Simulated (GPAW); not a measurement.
# GaP (F-43m) in GPAW: notebook

Aim: see how the results for GaP move with the level of theory and the settings. Levels: PBE, PBE+D3(BJ), PBE+D4, PBEsol+D3(BJ), PBEsol+D4. Tasks: single point, relaxation of cell and atoms.

Everything below comes from runs of GPAW 26.7.0. Logs are shortened: lines on timing, memory, paths and dates and some standing lists are left out, and cuts for length are marked. The log counts tension as positive stress, the text compression.

**What was measured.**

“Stacking defects in GaP nanowires: Electronic structure and optical properties”, 2018, arxiv:1810.01194 quotes, for a bulk crystal of GaP at 10 K: band gap 2.34 eV (indirect).

The results are compared with them further down.

**1. The structure**

It takes space group F-43m (No. 216, cubic). The conventional cell has a = 5.451 Å, b = 5.451 Å, c = 5.451 Å, α = 90.00°, β = 90.00°, γ = 90.00°. Around Ga (site symmetry -43m) lie 4 P at 2.36 Å. Around P (site symmetry -43m) lie 4 Ga at 2.36 Å.

**2. Single point, PBE**

run.py

```python
from ase.dft.bandgap import bandgap
from ase.io import read, write
from ase.units import GPa
from gpaw import GPAW, PW

atoms = read('GaP.xyz')

calc = GPAW(mode=PW(600),
            xc='PBE',
            kpts={'size': (8, 8, 8), 'gamma': True},
            occupations={'name': 'methfessel-paxton', 'order': 0, 'width': 0.028000000000000004},
            nbands=11,
            convergence={'density': 1e-05, 'energy': 1e-05},
            maxiter=150,
            txt='gpaw.txt')
atoms.calc = calc
energy = atoms.get_potential_energy()
forces = atoms.get_forces()
stress = atoms.get_stress()
calc.write('gs.gpw')
write('result.traj', atoms)
print(f'Energy: {energy:.6f} eV')
print('Forces (eV/A):')
print(forces.round(4))
print('Stress (GPa):', (stress / GPa).round(3))
print('Fermi level:', round(calc.get_fermi_level(), 4), 'eV')
print(f'Gap: {bandgap(calc)[0]:.4f} eV, direct: {bandgap(calc, direct=True)[0]:.4f} eV')
```

GaP.xyz

```xyz
2
Lattice="0.0000000000 2.7252500000 2.7252500000 2.7252500000 0.0000000000 2.7252500000 2.7252500000 2.7252500000 0.0000000000" Properties=species:S:1:pos:R:3 pbc="T T T"
Ga     0.0000000000      0.0000000000      0.0000000000
P      4.0878750000      4.0878750000      4.0878750000
```

Potentials or basis: GPAW PAW data sets (gpaw-data 1.2.1), pw.

Started as:

```
OMP_NUM_THREADS=1 python run.py
```

gpaw.txt:

```text
__  _  _
 | _ |_)|_||  |
 |__||  | ||/\| - 26.7.0

Input parameters:
  mode=PW(ecut=600.0),
  convergence={'density': 1e-05, 'energy': 1e-05},
  kpts=MonkhorstPack(size=(8, 8, 8), gamma=True),
  maxiter=150,
  nbands=11,
  occupations=Occupations(name='methfessel-paxton', order=0, width=0.028000000000000004),
  xc=XC(name='PBE')

Diagonalizing LCAO Hamiltonian
Converting LCAO to pw mode

                    P

       Ga

Atoms  # Å, Bohr magnetons
|   | symbol |        x |        y |        z |    initial magnetic moments |
|---|--------|----------|----------|----------|-----------------------------|
| 0 |     Ga | 0.000000 | 0.000000 | 0.000000 | ( 0.0000,  0.0000,  0.0000) |
| 1 |      P | 4.087875 | 4.087875 | 4.087875 | ( 0.0000,  0.0000,  0.0000) |

Unit cell  # Å
| periodic |        x |        y |        z |  lengths |    angles |
|----------|----------|----------|----------|----------|-----------|
|      yes | 0.000000 | 2.725250 | 2.725250 | 3.854086 | 60.000000 |
|      yes | 2.725250 | 0.000000 | 2.725250 | 3.854086 | 60.000000 |
|      yes | 2.725250 | 2.725250 | 0.000000 | 3.854086 | 60.000000 |

Number of symmetries: 24
Symmetry operations  # r_c * U_cc + t_c -> r_c
|    | kind |            matrix            |
|----|------|------------------------------|
|  0 |  E   |  1, 0, 0,  0, 1, 0,  0, 0, 1 |
|  1 |  σ   |  1, 0, 0,  0, 0, 1,  0, 1, 0 |
|  2 |  σ   |  1, 0,-1,  0, 1,-1,  0, 0,-1 |
|  3 |  C3  |  1, 0,-1,  0, 0,-1,  0, 1,-1 |
|  4 |  C3  |  1,-1, 0,  0,-1, 1,  0,-1, 0 |
|  5 |  σ   |  1,-1, 0,  0,-1, 0,  0,-1, 1 |
|  6 |  σ   |  0, 1, 0,  1, 0, 0,  0, 0, 1 |
|  7 |  C3  |  0, 1, 0,  0, 0, 1,  1, 0, 0 |
|  8 |  C2  |  0, 1,-1,  1, 0,-1,  0, 0,-1 |
|  9 |  S4  |  0, 1,-1,  0, 0,-1,  1, 0,-1 |
| 10 |  C3  |  0, 0, 1,  1, 0, 0,  0, 1, 0 |
| 11 |  σ   |  0, 0, 1,  0, 1, 0,  1, 0, 0 |
| 12 |  S4  |  0, 0,-1,  1, 0,-1,  0, 1,-1 |
| 13 |  C3  |  0, 0,-1,  0, 1,-1,  1, 0,-1 |
| 14 |  S4  |  0,-1, 1,  1,-1, 0,  0,-1, 0 |
| 15 |  C2  |  0,-1, 1,  0,-1, 0,  1,-1, 0 |
| 16 |  C3  |  0,-1, 0,  1,-1, 0,  0,-1, 1 |
| 17 |  S4  |  0,-1, 0,  0,-1, 1,  1,-1, 0 |
| 18 |  S4  | -1, 1, 0, -1, 0, 1, -1, 0, 0 |
| 19 |  C3  | -1, 1, 0, -1, 0, 0, -1, 0, 1 |
| 20 |  C3  | -1, 0, 1, -1, 1, 0, -1, 0, 0 |
| 21 |  S4  | -1, 0, 1, -1, 0, 0, -1, 1, 0 |
| 22 |  σ   | -1, 0, 0, -1, 1, 0, -1, 0, 1 |
| 23 |  C2  | -1, 0, 0, -1, 0, 1, -1, 1, 0 |

BZ-sampling:
  Number of BZ points: 512
  Number of IBZ points: 29

  Monkhorst-Pack size: [8, 8, 8]
  Monkhorst-Pack shift: [0.0625, 0.0625, 0.0625]

K-points  # in reciprocal-cell coordinates
|     |                                coordinates |     weight |
|-----|--------------------------------------------|------------|
|   0 | (  0.00000000,   0.00000000,   0.00000000) | 0.00195312 |
|   1 | (  0.12500000,   0.12500000,   0.00000000) | 0.01171875 |
|   2 | (  0.12500000,   0.12500000,   0.12500000) | 0.01562500 |
|   3 | (  0.25000000,   0.12500000,   0.12500000) | 0.02343750 |
|   4 | (  0.25000000,   0.25000000,   0.00000000) | 0.01171875 |
|   5 | (  0.25000000,   0.25000000,   0.12500000) | 0.04687500 |
|   6 | (  0.25000000,   0.25000000,   0.25000000) | 0.01562500 |
|   7 | (  0.37500000,   0.25000000,  -0.37500000) | 0.04687500 |
|   8 | (  0.37500000,   0.25000000,   0.12500000) | 0.04687500 |
|   9 | (  0.37500000,   0.25000000,   0.25000000) | 0.04687500 |
| ... |                                            |            |
|  28 | (  0.50000000,   0.50000000,   0.50000000) | 0.00781250 |

Plane wave coefficients: 1365
Cutoff: 600.0 eV

Spin-components: 1 (collinear spins)
Bands:           11
Projectors:      10
Spin-degeneracy: 2
Datatype:        complex128

Parallelization:
  kpt:    1
  domain: 1
  band:   1

Density:
  Valence electrons: 8.0
  Components: 1
  Grid points: [24 24 24]
  Charge: 0.0  # |e|

Potential:
  Grid points: [24 24 24]

species:
  Ga:
    name:    Gallium
    Z:       31.0
    valence: 3
    core:    28
    charge:  0.0  # [|e|]
    compensation charges:
      type: gauss
      rc: 0.37  # [Å]
      lmax: 2
    cutoffs:
      filter: 2.06  # [Å]
      core: 4.17  # [Å]
    projectors
    | kind |    occ | energy [eV] | rcut [Å] |
    |------|--------|-------------|----------|
    |   4s |  2.000 |      -8.945 |    1.164 |
    |   4p |  1.000 |      -2.580 |    1.164 |
    |    s |        |      18.266 |    1.164 |
    |    p |        |      24.631 |    1.164 |
    |    d |        |       0.000 |    1.164 |

    Using partial waves for Ga as LCAO basis

  P:
    name:    Phosphorus
    Z:       15.0
    valence: 5
    core:    10
    charge:  0.0  # [|e|]
    compensation charges:
      type: gauss
      rc: 0.30  # [Å]
      lmax: 2
    cutoffs:
      filter: 1.69  # [Å]
      core: 1.81  # [Å]
    projectors
    | kind |    occ | energy [eV] | rcut [Å] |
    |------|--------|-------------|----------|
    |   3s |  2.000 |     -13.968 |    0.953 |
    |   3p |  3.000 |      -5.506 |    0.953 |
    |    s |        |      13.244 |    0.953 |
    |    p |        |      21.705 |    0.953 |
    |    d |        |       0.000 |    0.953 |

    Using partial waves for P as LCAO basis

Reference energy: -62187.585188  # eV

eigensolver:
  PPCG
  Converge bands: occupied
  niter=2

density mixing:
  MSR1-Mixer
  Pratt-step length: 0.05
  Maximum mixing coefficient: 0.75
  Old densities: 10
  SVD Regularization: 0.005
  Good broyden scale: 1.0
  Trust region scale: 1.0
  Backstep threshold: 4.0
  History deletion threshold: 6.0
  Fourier metric: weight=20.0, sigma=0.015

occupation numbers:
  Methfessel-Paxton:
    width: 0.0280  # eV
    order: 0

poisson solver:
  ecut: 4800.0  # eV

xc functional:
  name: PBE with 2 nearest neighbor stencil

convergence criteria:
- Maximum integral of absolute [dens]ity change: 1e-05 electrons / valence electron
- Maximum [total energy] change in last 3 cyles: 1e-05 eV / valence electron
- Maximum integral of absolute [eigenst]ate change: 4e-08 eV^2 / valence electron
maximum number of iterations: 150

SCF iterations
|iter     | |      energy | eigst |  dens |
|---------|-|-------------|-------|-------|
|iter:   1| |   -9.218766 | -0.28 |       |
|iter:   2| |   -9.184672 | -2.34 | -0.84 |
|iter:   3| |   -9.036027 | -1.89 | -0.87 |
|iter:   4| |   -9.037229 | -3.46 | -1.52 |
|iter:   5| |   -9.037524 | -4.34 | -2.05 |
|iter:   6| |   -9.037562 | -5.62 | -2.79 |
|iter:   7| |   -9.037562c| -7.21 | -3.80 |
|iter:   8| |   -9.037562c| -7.58c| -4.36 |
|iter:   9| |   -9.037562c| -8.64c| -5.35c|

Converged in 9 steps
Energy contributions relative to reference atoms: (reference = -62187.585188)

Energy contributions:
  Kinetic:          24.590039
  Coulomb:         -21.584473
  Zero:              0.014661
  External:          0.000000
  Xc:              -12.057789
  Entropy:          -0.000000
  Spinorbit:         0.000000
  ----------------------------
  Free energy:      -9.037562
  Extrapolated:     -9.037562

dipole moment: (-10.829216, -10.829216, -10.829216)  # |e|*Ang

Fermi level: 5.492
Eigenvalues  # (at kpt = [0.000, 0.000, 0.000])
| band index |      eig [eV] | occ [0-2] |
|------------|---------------|-----------|
|          0 |        -7.509 |     2.000 |
|          1 |         4.954 |     2.000 |
|          2 |         4.954 |     2.000 |
|          3 |         4.954 |     2.000 |
|          4 |         6.848 |     0.000 |
|          5 |         8.885 |     0.000 |
|          6 |         8.885 |     0.000 |
|          7 |         8.885 |     0.000 |
|          8 |        13.831 |     0.000 |
|          9 |        14.653 |     0.000 |
|         10 |        14.653 |     0.000 |

Gap: 1.668 eV
Transition (v -> c):
  (s=0, k=0, n=3, [0.00, 0.00, 0.00]) -> (s=0, k=24, n=4, [0.50, 0.50, 0.00])
Direct/indirect transitions are different
Direct gap: 1.895 eV
Transition at: (s=0, k=0, n=3, [0.00, 0.00, 0.00])

Forces  # eV/Ang
|        x |        y |        z |
|----------|----------|----------|
| -0.00000 | -0.00000 | -0.00000 |  # Ga   0
| -0.00000 | -0.00000 |  0.00000 |  # P    1

Stress tensor  # eV/Ang^3
|         x |         y |         z |
|-----------|-----------|-----------|
| -0.028378 |  0.000000 | -0.000000 |
|  0.000000 | -0.028378 |  0.000000 |
| -0.000000 |  0.000000 | -0.028378 |

# Writing to gs.gpw (mode='')
```

It took 10 s on 1 thread of Arm Neoverse V1, shared host; peak memory 0.15 GiB.

Results:

```
Free energy            : -9.0376 eV
Pressure               : 4.5 GPa
Band gap on the k mesh : 1.67 eV, indirect (least direct gap 1.89 eV)
```

Caveat: the data sets keep Ga 3d, Li 1s and Be 1s frozen, and some such compounds lay over 1.5 % in volume off other programs.

**3. Relaxation of cell and atoms, PBE+D3(BJ)**

run.py

```python
from ase.calculators.mixing import SumCalculator
from ase.filters import FrechetCellFilter
from ase.io import read, write
from ase.optimize import BFGS
from dftd3.ase import DFTD3
from gpaw import GPAW, PW

atoms = read('GaP.xyz')

calc = GPAW(mode=PW(600),
            xc='PBE',
            kpts={'size': (8, 8, 8), 'gamma': True},
            occupations={'name': 'fermi-dirac', 'width': 0.05},
            nbands=11,
            convergence={'density': 1e-05, 'forces': 0.0001},
            maxiter=150,
            txt='gpaw.txt')
atoms.calc = SumCalculator([calc, DFTD3(method='pbe', damping='d3bj')])
opt = BFGS(FrechetCellFilter(atoms), trajectory='relax.traj', logfile='-')
done = opt.run(fmax=0.02, steps=100)
calc.write('gs.gpw')
write('result.traj', atoms)
print('Converged:', done)
print('Cell:', atoms.cell.cellpar().round(4))
print('Volume:', round(atoms.get_volume(), 4))
print(atoms.get_scaled_positions().round(5))
```

GaP.xyz is that of step 2.

Potentials or basis: GPAW PAW data sets (gpaw-data 1.2.1), pw.

Started as:

```
OMP_NUM_THREADS=1 python run.py
```

Wall time 29 s (1 thread of Arm Neoverse V1, shared host); peak memory 0.17 GiB.

It converged, with:

```yaml
Free_energy: -9.6748 eV
Relaxed_volume: 20.65 Å³/atom
Relaxed_cell: a = 3.880 Å, b = 3.880 Å, c = 3.880 Å, α = 60.00°, β = 60.00°, γ = 60.00°
Space_group_after_relaxing_to_0.05_Å: F-43m (No. 216)
Energy_gained_by_relaxing: 2.4 meV/atom
Ionic_steps: 3
Pressure_after_relaxing: 0.0 GPa
Band_gap_on_the_k_mesh: 1.66 eV, indirect (least direct gap 1.73 eV)
Dispersion_energy_per_atom: -0.309 eV
```

The path:
```csv
step,energy change (eV),largest force (eV/Å),pressure (GPa),volume (Å³)
1,0.0000,0.0000,1.83,40.48
2,-0.0020,0.0000,1.37,40.68
3,-0.0047,0.0000,0.03,41.29
```

Final structure:
```
Ga P
1.0
     0.00000    2.74337    2.74337
     2.74337    0.00000    2.74337
     2.74337    2.74337    0.00000
Ga P
1 1
Cartesian
  0.0000 0.0000 0.0000
  4.1151 4.1151 4.1151
```

Levels at points of the mesh, in eV from the valence-band top:
```tsv
k point	band 1	band 2	band 3	band 4	band 5	band 6	band 7
(0.00, 0.00, 0.00)	-12.32	0.00	0.00	0.00	1.73	3.93	3.93
(0.50, 0.50, 0.00)	-9.59	-6.63	-2.60	-2.60	1.71	1.87	10.49
(0.50, 0.50, 0.50)	-10.45	-6.49	-1.08	-1.08	1.66	4.76	4.76
```

Caveat: the data sets keep Ga 3d, Li 1s and Be 1s frozen, and some such compounds lay over 1.5 % in volume off other programs; the real-space grid changes only in steps as the cell moves.

**4. Relaxation of cell and atoms, PBE+D4**

run.py: that of step 3 with these lines changed.

```diff
@@ -4,6 +4,6 @@
 from ase.optimize import BFGS
-from dftd3.ase import DFTD3
+from dftd4.ase import DFTD4
 from gpaw import GPAW, PW
 
-atoms = read('GaP.xyz')
+atoms = read('POSCAR')
 
@@ -17,5 +17,5 @@
             txt='gpaw.txt')
-atoms.calc = SumCalculator([calc, DFTD3(method='pbe', damping='d3bj')])
+atoms.calc = SumCalculator([calc, DFTD4(method='pbe')])
 opt = BFGS(FrechetCellFilter(atoms), trajectory='relax.traj', logfile='-')
-done = opt.run(fmax=0.02, steps=100)
+done = opt.run(fmax=0.02, steps=40)
 calc.write('gs.gpw')
```

POSCAR

```
GaP
1.0
    0.0000000000      2.7252500000      2.7252500000
    2.7252500000      0.0000000000      2.7252500000
    2.7252500000      2.7252500000      0.0000000000
Ga P
1 1
Direct
    0.0000000000      0.0000000000      0.0000000000
    0.7500000000      0.7500000000      0.7500000000
```

Started as:

```
OMP_NUM_THREADS=1 python run.py
```

It took 52 s on 1 thread of Arm Neoverse V1, shared host; peak memory 0.2 GiB.

It converged, with:

- Free energy: -9.8660 eV
- Relaxed volume: 20.51 Å³/atom
- Relaxed cell: a = 3.871 Å, b = 3.871 Å, c = 3.871 Å, α = 60.00°, β = 60.00°, γ = 60.00°
- Space group after relaxing (to 0.05 Å): F-43m (No. 216)
- Energy gained by relaxing: 1.1 meV/atom
- Ionic steps: 3
- Pressure after relaxing: 0.0 GPa
- Band gap on the k mesh: 1.68 eV, indirect (least direct gap 1.78 eV)
- Dispersion energy per atom: -0.408 eV

The path:
```
step  energy change (eV)  largest force (eV/Å)  pressure (GPa)  volume (Å³)
   1              0.0000                0.0000            1.24        40.48
   2             -0.0009                0.0000            0.93        40.62
   3             -0.0022                0.0000            0.02        41.03
```

Final structure:
```cif
data_structure
_symmetry_space_group_name_H-M 'P 1'
_symmetry_Int_Tables_number 1
_cell_length_a 3.8714
_cell_length_b 3.8714
_cell_length_c 3.8714
_cell_angle_alpha 60.000
_cell_angle_beta 60.000
_cell_angle_gamma 60.000
_cell_volume 41.03
loop_
_atom_site_label
_atom_site_type_symbol
_atom_site_fract_x
_atom_site_fract_y
_atom_site_fract_z
_atom_site_occupancy
Ga1 Ga 0.00000 0.00000 0.00000 1
P1 P 0.75000 0.75000 0.75000 1
```

Levels at points of the mesh, in eV from the valence-band top:
```csv
k point,band 1,band 2,band 3,band 4,band 5,band 6,band 7
"(0.00, 0.00, 0.00)",-12.36,0.00,0.00,0.00,1.78,3.93,3.93
"(0.50, 0.00, 0.00)",-10.48,-6.52,-1.09,-1.09,1.68,4.75,4.75
"(0.50, 0.50, 0.00)",-9.61,-6.66,-2.62,-2.62,1.70,1.87,10.54
"(0.50, 0.50, 0.50)",-10.48,-6.52,-1.09,-1.09,1.68,4.75,4.75
```

Caveat: the data sets keep Ga 3d, Li 1s and Be 1s frozen, and some such compounds lay over 1.5 % in volume off other programs; the real-space grid changes only in steps as the cell moves.

**5. Relaxation of cell and atoms, PBEsol+D3(BJ)**

run.py: that of step 4 with these lines changed.

```diff
@@ -4,9 +4,11 @@
 from ase.optimize import BFGS
-from dftd4.ase import DFTD4
-from gpaw import GPAW, PW
+from dftd3.ase import DFTD3
+from gpaw import GPAW, PW, setup_paths
 
-atoms = read('POSCAR')
+setup_paths.insert(0, '.')
+
+atoms = read('GaP.xyz')
 
 calc = GPAW(mode=PW(600),
-            xc='PBE',
+            xc='PBEsol',
             kpts={'size': (8, 8, 8), 'gamma': True},
@@ -17,5 +19,5 @@
             txt='gpaw.txt')
-atoms.calc = SumCalculator([calc, DFTD4(method='pbe')])
+atoms.calc = SumCalculator([calc, DFTD3(method='pbesol', damping='d3bj')])
 opt = BFGS(FrechetCellFilter(atoms), trajectory='relax.traj', logfile='-')
-done = opt.run(fmax=0.02, steps=40)
+done = opt.run(fmax=0.05, steps=100)
 calc.write('gs.gpw')
```

GaP.xyz is that of step 3.

Potentials or basis: PAW data sets generated in the run's folder for this functional, pw.

Started as:

```
gpaw-setup -f PBEsol Ga P
OMP_NUM_THREADS=1 python run.py
```

Run time: 30 s. Hardware: 1 thread of Arm Neoverse V1, shared host; peak memory 0.17 GiB.

The run converged. Its results:

| Item | Value |
| --- | --- |
| Free energy | -10.3871 eV |
| Relaxed volume | 20.09 Å³/atom |
| Relaxed cell | a = 3.845 Å, b = 3.845 Å, c = 3.845 Å, α = 60.00°, β = 60.00°, γ = 60.00° |
| Space group after relaxing (to 0.05 Å) | F-43m (No. 216) |
| Energy gained by relaxing | 0.3 meV/atom |
| Ionic steps | 3 |
| Pressure after relaxing | 0.0 GPa |
| Band gap on the k mesh | 1.51 eV, indirect (least direct gap 1.87 eV) |
| Dispersion energy per atom | -0.283 eV |

Step by step:
```csv
step,energy change (eV),largest force (eV/Å),pressure (GPa),volume (Å³)
1,0.0000,0.0000,-0.66,40.48
2,-0.0003,0.0000,-0.50,40.41
3,-0.0006,0.0000,0.00,40.19
```

Final structure:
```
Ga P
1.0
     0.00000    2.71868    2.71868
     2.71868    0.00000    2.71868
     2.71868    2.71868    0.00000
Ga P
1 1
Direct
  0.00000 0.00000 0.00000
  0.75000 0.75000 0.75000
```

Levels at points of the mesh, in eV from the valence-band top:
```
           k point  band 1  band 2  band 3  band 4  band 5  band 6  band 7
(0.00, 0.00, 0.00)  -12.54    0.00    0.00    0.00    1.87    3.86    3.86
(0.50, 0.50, 0.00)   -9.68   -6.80   -2.72   -2.72    1.51    1.74   10.64
(0.50, 0.50, 0.50)  -10.58   -6.70   -1.13   -1.13    1.66    4.68    4.68
```

Caveat: the data sets keep Ga 3d, Li 1s and Be 1s frozen, and some such compounds lay over 1.5 % in volume off other programs; the real-space grid changes only in steps as the cell moves.

[end of part 1 of 2]
